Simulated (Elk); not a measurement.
BeTe:

```
Te Be
1.0
     0.00000    2.77000    2.77000
     2.77000    0.00000    2.77000
     2.77000    2.77000    0.00000
Te Be
1 1
Direct
  0.75000 0.75000 0.75000
  0.00000 0.00000 0.00000
```

Base run:

- Program: Elk 11.2.3 (patched build)
- Functional: LDA
- Potentials or basis: APW+lo
- rgkmax: 8
- k mesh: 8 × 8 × 8
- Occupations: fermi-dirac, width 0.05 eV
- Spin: no spin polarisation

Its results: band gap on the k mesh 1.77 eV, indirect (least direct gap 3.58 eV).

Question: The run is repeated on the same cell with these changes: functional from LDA to TB-mBJ. What comes out?

Answer: Band gap on the k mesh 2.52 eV, indirect (least direct gap 4.15 eV).

Caveats: spin-orbit coupling is left out, which moves the levels of the heavy elements; some core charge leaks from the spheres; this is a model potential without an energy functional, so only levels have meaning (some runs).

Wall time of the runs with 2 atoms in the input: LDA band structure, 11 s; TB-mBJ band structure, 46 s. They ran on 4 threads of Arm Neoverse V2. The times give a sense of scale, and aren't a controlled comparison. The hosts were shared with other jobs, which can slow a run.
